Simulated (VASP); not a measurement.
# AlPt (P2_13) in VASP: a series of runs, part 2 of 2

VASP 6.6.1.

## (4) Relaxation of cell and atoms, PBE

Input file INCAR:

```
PREC = Accurate ; ENCUT = 600
EDIFF = 1E-6 ; ISMEAR = 0
SIGMA = 0.1 ; LREAL = False
LASPH = True ; NELM = 100
ALGO = Fast ; ISIF = 3
LWAVE = False ; LCHARG = False
GGA = PE ; IBRION = 2
NSW = 100 ; EDIFFG = -0.005
```

Input file KPOINTS:

```
regular mesh
0
Gamma
  8 8 8
```

Input file POSCAR:

```
AlPt
1.0
    4.8789320700      0.0000000000      0.0000000000
    0.0000000000      4.8789320700      0.0000000000
    0.0000000000      0.0000000000      4.8789320700
Al Pt
4 4
Direct
    0.8440321000      0.8440321000      0.8440321000
    0.6559679000      0.1559679000      0.3440321000
    0.3440321000      0.6559679000      0.1559679000
    0.1559679000      0.3440321000      0.6559679000
    0.1550630600      0.1550630600      0.1550630600
    0.3449369400      0.8449369400      0.6550630600
    0.6550630600      0.3449369400      0.8449369400
    0.8449369400      0.6550630600      0.3449369400
```

Potentials or basis: VASP PAW PBE potentials, release 64 (Al, Pt).

On the command line:

```sh
cat potpaw_PBE.64/Al/POTCAR potpaw_PBE.64/Pt/POTCAR > POTCAR
mpirun -np 1 vasp_std > vasp.out
```

OUTCAR:

```text
PREC = Accurate
   ENCUT = 600
   EDIFF = 1E-6
   ISMEAR = 0
   LREAL = False
   LASPH = True
   NELM = 100
   ISIF = 3
   GGA = PE
   IBRION = 2
   NSW = 100
   EDIFFG = -0.005

 ion  position               nearest neighbor table
   1  0.844  0.844  0.844-   6 2.60   7 2.60   8 2.60   6 2.61   7 2.61   8 2.61   5 2.63   3 3.02
                             4 3.02   2 3.02   2 3.02   4 3.02   3 3.02
   2  0.656  0.156  0.344-   5 2.60   7 2.60   8 2.60   7 2.61   8 2.61   5 2.61   6 2.63   1 3.02
                             1 3.02   3 3.02   3 3.02   4 3.02   4 3.02
   3  0.344  0.656  0.156-   5 2.60   6 2.60   8 2.60   8 2.61   6 2.61   5 2.61   7 2.63   1 3.02
                             4 3.02   2 3.02   2 3.02   4 3.02   1 3.02
   4  0.156  0.344  0.656-   5 2.60   6 2.60   7 2.60   6 2.61   5 2.61   7 2.61   8 2.63   1 3.02
                             3 3.02   2 3.02   1 3.02   2 3.02   3 3.02
   5  0.155  0.155  0.155-   2 2.60   3 2.60   4 2.60   2 2.61   3 2.61   4 2.61   1 2.63   6 3.02
                             7 3.02   8 3.02   6 3.02   8 3.02   7 3.02
   6  0.345  0.845  0.655-   1 2.60   3 2.60   4 2.60   3 2.61   4 2.61   1 2.61   2 2.63   8 3.02
                             5 3.02   5 3.02   7 3.02   7 3.02   8 3.02
   7  0.655  0.345  0.845-   1 2.60   2 2.60   4 2.60   4 2.61   2 2.61   1 2.61   3 2.63   8 3.02
                             5 3.02   8 3.02   6 3.02   6 3.02   5 3.02
   8  0.845  0.655  0.345-   1 2.60   2 2.60   3 2.60   2 2.61   1 2.61   3 2.61   4 2.63   7 3.02
                             5 3.02   7 3.02   5 3.02   6 3.02   6 3.02

  LATTYP: Found a simple cubic cell.
 ALAT       =     4.8789320700

  Lattice vectors:

 A1 = (   4.8789320700,   0.0000000000,   0.0000000000)
 A2 = (   0.0000000000,   4.8789320700,   0.0000000000)
 A3 = (   0.0000000000,   0.0000000000,   4.8789320700)

Analysis of symmetry for initial positions (statically):
=====================================================================
 Subroutine PRICEL returns:
 Original cell was already a primitive cell.

 Routine SETGRP: Setting up the symmetry group for a
 simple cubic supercell.

 Subroutine GETGRP returns: Found 12 space group operations
 (whereof  3 operations were pure point group operations)
 out of a pool of 48 trial point group operations.

The static configuration has the point symmetry C_3 .
 The point group associated with its full space group is T   .

Analysis of symmetry for dynamics (positions and initial velocities):
=====================================================================
 Subroutine PRICEL returns:
 Original cell was already a primitive cell.

 Routine SETGRP: Setting up the symmetry group for a
 simple cubic supercell.

 Subroutine GETGRP returns: Found 12 space group operations
 (whereof  3 operations were pure point group operations)
 out of a pool of 48 trial point group operations.

The dynamic configuration has the point symmetry C_3 .
 The point group associated with its full space group is T   .

 Subroutine INISYM returns: Found 12 space group operations
 (whereof  3 operations are pure point group operations),
 and found     1 'primitive' translations

----------------------------------------------------------------------------------------

                                     Primitive cell

  volume of cell :     116.1380

  direct lattice vectors                    reciprocal lattice vectors
     4.878932070  0.000000000  0.000000000     0.204962886  0.000000000  0.000000000
     0.000000000  4.878932070  0.000000000     0.000000000  0.204962886  0.000000000
     0.000000000  0.000000000  4.878932070     0.000000000  0.000000000  0.204962886

[... 80 lines left out ...]
   dimension x,y,z NGX =    40 NGY =   40 NGZ =   40
   dimension x,y,z NGXF=    80 NGYF=   80 NGZF=   80
   ions per type =               4   4
   NGX,Y,Z   is equivalent  to a cutoff of  13.63, 13.63, 13.63 a.u.
   NGXF,Y,Z  is equivalent  to a cutoff of  27.26, 27.26, 27.26 a.u.
 SYSTEM =  unknown system
   PREC   = accura    normal or accurate (medium, high low for compatibility)
   ISTART =      0    job   : 0-new  1-cont  2-samecut
   ICHARG =      2    charge: 1-file 2-atom 10-const
   ISPIN  =      1    spin polarized calculation?
   LNONCOLLINEAR =      F non collinear calculations
   LSORBIT =      F    spin-orbit coupling
   LASPH  =      T    aspherical Exc in radial PAW
   ENCUT  =  600.0 eV  44.10 Ry    6.64 a.u.   9.74  9.74  9.74*2*pi/ulx,y,z
   NELM   =    100;   NELMIN=  2; NELMDL= -5     # of ELM steps
   EDIFF  = 0.1E-05   stopping-criterion for ELM
   LREAL  =      F    real-space projection
   EDIFFG = -.5E-02   stopping-criterion for IOM
   NSW    =    100    number of steps for IOM
   IBRION =      2    ionic relax: 0-MD 1-quasi-New 2-CG
   NFREE  =      1    steps in history (QN), initial steepest desc. (CG)
   ISIF   =      3    stress and relaxation
   ISYM   =      2    0-nonsym 1-usesym 2-fastsym
   POTIM  = 0.5000    time-step for ionic-motion
   TEBEG  =    0.0;   TEEND  =   0.0 temperature during run
   PSTRESS=    0.0 pullay stress
   NELECT =      52.0000    total number of electrons
   NUPDOWN=      -1.0000    fix difference up-down
   EMIN   =  10.00;   EMAX   =-10.00  energy-range for DOS
   EFERMI =   0.00;   METHOD = LEGACY
   ISMEAR =     0;   SIGMA  =   0.10  broadening in eV -4-tet -1-fermi 0-gaus
   EFERMI_NEDOS =   21; number of points for ismear=-14 and -15
   IALGO  =     68    algorithm
   IMIX   =      4    mixing-type and parameters
     AMIX     =   0.40;   BMIX     =  1.00
     AMIX_MAG =   1.60;   BMIX_MAG =  1.00
  volume/ion in A,a.u.               =      14.52        97.97
  Fermi-wavevector in a.u.,A,eV,Ry     =   1.252423  2.366737 21.341614  1.568564
  Thomas-Fermi vector in A             =   2.386324
   LORBIT       =      0    0 simple, 1 ext, 2 COOP (PROOUT), +10 PAW based schemes
   GGA     = PE    functional components
   LHFCALC =     F    Hartree Fock is set to
   AEXX    =    0.0000 exact exchange contribution
   IVDW    =     0    specifies the selected vdW correction
   LEPSILON=     F    determine dielectric tensor
   LRPA    =     F    only Hartree local field effects (RPA)
 conjugate gradient relaxation of ions
 non-spin polarized calculation
 RMM-DIIS sequential band-by-band and
 Gauss-broadening in eV      SIGMA  =   0.10
  energy-cutoff  :      600.00
  volume of cell :      116.14
 maximum number of plane-waves:      3912
   NGX = 19   NGY = 19   NGZ = 19

--------------------------------------- Ionic step        1  -------------------------------------------

 number of electron      52.0000008 magnetization

 Free energy of the ion-electron system (eV)
  ---------------------------------------------------
  ext. energy  EPLUGINS =         0.00000000
  ---------------------------------------------------
  free energy    TOTEN  =       -47.65357423 eV

  energy without entropy =      -47.64441658  energy(sigma->0) =      -47.64899540

------------------------ aborting loop because EDIFF is reached ----------------------------------------

  FORCE on cell =-STRESS in cart. coord.  units (eV):
  Direction    XX          YY          ZZ          XY          YZ          ZX
  --------------------------------------------------------------------------------------
  -------------------------------------------------------------------------------------
  Total        3.2021668      3.2021668      3.2021668     -0.0000000      0.0000000      0.0000000
  in kB       44.1753730     44.1753730     44.1753730     -0.0000000      0.0000000      0.0000000
  external PRESSURE =      44.1753730 kB  Pullay stress =       0.0000000 kB
[... 29 lines left out ...]
--------------------------------------- Ionic step        2  -------------------------------------------

 number of electron      51.9999996 magnetization

 E-fermi :   9.6503     XC(G=0): -11.8795

 val. band max:        9.6189065986   @ k =   0.1250   0.1250   0.1250
 cond. band min:       9.6581532028   @ k =   0.3750   0.3750   0.0000
 fundamental gap:      0.0392466042
 Fermi energy:         9.6502670496

 k-point     1 :       0.0000    0.0000    0.0000
  band No.  band energies     occupation
      1      -1.0356      2.00000
      2       3.1339      2.00000
      3       3.1339      2.00000
      4       3.1339      2.00000
      5       4.5919      2.00000
      6       4.5919      2.00000
[... 1100 lines left out ...]
--------------------------------------- Ionic step        9  -------------------------------------------

 number of electron      52.0000004 magnetization

 Free energy of the ion-electron system (eV)
  ---------------------------------------------------
  ext. energy  EPLUGINS =         0.00000000
  ---------------------------------------------------
  free energy    TOTEN  =       -47.68774733 eV

  energy without entropy =      -47.67794843  energy(sigma->0) =      -47.68284788

 E-fermi :  10.1634     XC(G=0): -12.0531

 val. band max:       10.1618900110   @ k =   0.3750   0.3750   0.0000
 cond. band min:      10.3146690669   @ k =  -0.3750   0.5000   0.0000
 fundamental gap:      0.1527790559
 Fermi energy:        10.1634082481

 k-point     1 :       0.0000    0.0000    0.0000
  band No.  band energies     occupation
      1      -0.8243      2.00000
      2       3.4219      2.00000
      3       3.4219      2.00000
      4       3.4219      2.00000
      5       4.8909      2.00000
      6       4.8909      2.00000
[... 842 lines left out ...]
  FREE ENERGIE OF THE ION-ELECTRON SYSTEM (eV)
  ---------------------------------------------------
  free  energy   TOTEN  =       -47.6877473308 eV

  energy  without entropy=      -47.6779484272  energy(sigma->0) =      -47.68284788

 reached required accuracy - stopping structural energy minimisation
```

Run time: 4.6 min. Hardware: 1 thread of Intel Xeon 6975P-C (Granite Rapids), shared host; peak memory 0.36 GiB.

Results:

- Free energy: -47.6877 eV
- Relaxed volume: 14.84 Å³/atom
- Relaxed cell: a = 4.915 Å, b = 4.915 Å, c = 4.915 Å, α = 90.00°, β = 90.00°, γ = 90.00°
- Space group after relaxing (to 0.05 Å): P2_13 (No. 198)
- Energy gained by relaxing: 4.3 meV/atom
- Ionic steps: 9
- Pressure after relaxing: 0.0 GPa
- Largest force after relaxing: 0.004 eV/Å
- Band gap on the k mesh: none (metal or under the smearing width)

Forces on the atoms (eV/Å):
```
Al   0.000  0.000  0.000
Al   0.000  0.000  0.000
Al   0.000  0.000  0.000
Al   0.000  0.000  0.000
Pt  -0.003 -0.003 -0.003
Pt   0.003  0.003 -0.003
Pt  -0.003  0.003  0.003
Pt   0.003 -0.003  0.003
```

The path:
| step | energy change (eV) | largest force (eV/Å) | pressure (GPa) | volume (Å³) |
| --- | --- | --- | --- | --- |
| 1 | 0.0000 | 0.0200 | 4.42 | 116.14 |
| 2 | 0.0493 | 0.0354 | -6.04 | 123.00 |
| 3 | -0.0341 | 0.0102 | -0.01 | 118.74 |
| 4 | -0.0341 | 0.0102 | 0.05 | 118.69 |
| 5 | -0.0342 | 0.0035 | 0.06 | 118.69 |
| 6 | -0.0342 | 0.0069 | 0.06 | 118.69 |
| 7 | -0.0342 | 0.0055 | 0.06 | 118.69 |
| 8 | -0.0342 | 0.0025 | 0.06 | 118.69 |
| 9 | -0.0342 | 0.0043 | -0.03 | 118.75 |

Final structure:
```xyz
8
Lattice="4.9153 0.0000 0.0000 0.0000 4.9153 0.0000 0.0000 0.0000 4.9153" Properties=species:S:1:pos:R:3 pbc="T T T"
Al    4.1487    4.1487    4.1487
Al    3.2242    0.7665    1.6911
Al    1.6911    3.2242    0.7665
Al    0.7665    1.6911    3.2242
Pt    0.7614    0.7614    0.7614
Pt    1.6962    4.1539    3.2191
Pt    3.2191    1.6962    4.1539
Pt    4.1539    3.2191    1.6962
```

## (5) Single point, PBE

This run uses another cell than the first one, of 14.85 Å³/atom, 1.023 times its volume.

Input file INCAR:

```
PREC     = Accurate       # precision mode
ENCUT    = 520            # plane-wave cutoff, eV
EDIFF    = 1E-6           # SCF threshold, eV
ISMEAR   = 0              # smearing method
SIGMA    = 0.1            # smearing width, eV
LREAL    = False          # projectors in reciprocal space
LASPH    = True           # aspherical terms in the spheres
NELM     = 100            # most SCF steps
ALGO     = Fast           # electronic algorithm
ISIF     = 2              # what is computed and relaxed
LWAVE    = False          # write WAVECAR
LCHARG   = True           # write CHGCAR
GGA      = PE             # functional
LELF     = True           # ELF
LVHAR    = True         
NBANDS   = 36             # bands
```

KPOINTS is that of step 4.

Input file POSCAR:

```
AlPt
1.0
    4.9162693466      0.0000000000      0.0000000000
    0.0000000000      4.9162693466      0.0000000000
    0.0000000000      0.0000000000      4.9162693466
Al Pt
4 4
Direct
    0.8440377096      0.8440377096      0.8440377096
    0.6559622904      0.1559622904      0.3440377096
    0.3440377096      0.6559622904      0.1559622904
    0.1559622904      0.3440377096      0.6559622904
    0.1548771014      0.1548771014      0.1548771014
    0.3451228986      0.8451228986      0.6548771014
    0.6548771014      0.3451228986      0.8451228986
    0.8451228986      0.6548771014      0.3451228986
```

On the command line:

```sh
cat potpaw_PBE.64/Al/POTCAR potpaw_PBE.64/Pt/POTCAR > POTCAR
mpirun -np 1 vasp_std > vasp.out
```

Run time: 72 s. Hardware: 1 thread of Intel Xeon 6975P-C (Granite Rapids), shared host; peak memory 0.33 GiB.

Results (log left out):

```
Free energy            : -47.6883 eV
Pressure               : -0.2 GPa
Band gap on the k mesh : none (metal or under the smearing width)
```

Forces on the atoms (eV/Å):
```
Al   0.000  0.000  0.000
Al   0.000  0.000  0.000
Al   0.000  0.000  0.000
Al   0.000  0.000  0.000
Pt  -0.002 -0.002 -0.002
Pt   0.002  0.002 -0.002
Pt  -0.002  0.002  0.002
Pt   0.002 -0.002  0.002
```

Levels at points of the mesh, in eV from the Fermi level:
```csv
k point,band 22,band 23,band 24,band 25,band 26,band 27,band 28,band 29,band 30,band 31
"(0.00, 0.00, 0.00)",-1.68,-1.68,-1.68,-0.21,-0.21,-0.21,4.10,4.10,4.10,4.29
"(0.50, 0.00, 0.00)",-2.24,-1.46,-1.46,-0.64,-0.64,1.20,1.20,2.61,2.61,4.44
"(0.50, 0.50, 0.00)",-2.32,-2.13,-2.13,0.38,0.38,1.27,1.27,2.73,2.73,3.13
"(0.50, 0.50, 0.50)",-2.41,-2.41,-2.41,-0.79,-0.79,-0.79,-0.79,6.43,6.43,6.43
```

## (6) Summary

| task | cell | k mesh | cutoff (eV) | gap on the mesh (eV) | pressure (GPa) |
| --- | --- | --- | --- | --- | --- |
| single point | P2_13, 14.52 Å³/atom | 4 × 4 × 4 | 520 | none | 4.4 |
| single point | P2_13, 14.85 Å³/atom | 8 × 8 × 8 | 520 | none | -0.2 |
| relaxation of cell and atoms | relaxed | 8 × 8 × 8 | 600 | none | 0.0 |

Alike in all rows: level PBE; potentials or basis VASP PAW PBE potentials, release 64 (Al, Pt); no spin polarisation; smearing gaussian 0.1 eV.

Absolute energies hang on the potentials; compare differences alone.
